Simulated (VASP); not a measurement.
A run of VASP 6.6.1 is set up as follows.

INCAR

```
  PREC = Accurate
  ENCUT = 550
  EDIFF = 1E-7
  ISMEAR = 0
  SIGMA = 0.1
  LREAL = F
  LASPH = T
  NELM = 60
  ALGO = Fast
  ISIF = 2
  LWAVE = F
  LCHARG = F
  GGA = CA
```

File KPOINTS:

```
regular mesh
0
Gamma
  7 7 7
```

POSCAR

```
TlCl
3.834
    1.000000000000      0.000000000000      0.000000000000
    0.000000000000      1.000000000000      0.000000000000
    0.000000000000      0.000000000000      1.000000000000
Tl Cl
1 1
Direct
    0.0000000000      0.0000000000      0.0000000000
    0.5000000000      0.5000000000      0.5000000000
```

Potentials or basis: VASP PAW LDA potentials, release 64 (Tl_d_GW, Cl_GW).

Launch:

```sh
$ cat potpaw_LDA.64/Tl_d_GW/POTCAR potpaw_LDA.64/Cl_GW/POTCAR > POTCAR
$ mpirun -np 1 vasp_std > vasp.out
```

Q: Estimate the band gap on the k mesh.

A: 2.34 eV, direct.

Q: Estimate the pressure.

A: -3.2 GPa.

Caveat: spin-orbit coupling is left out, which as a rule narrows the gap of such compounds by several tenths of an eV; an odd mesh through Γ misses points on the zone boundary, where band edges often lie.

The LDA single point behind this (2 atoms in its input) took 12 s of wall time on one MPI rank of Intel Xeon 6975P-C (Granite Rapids). The host was shared with other jobs.
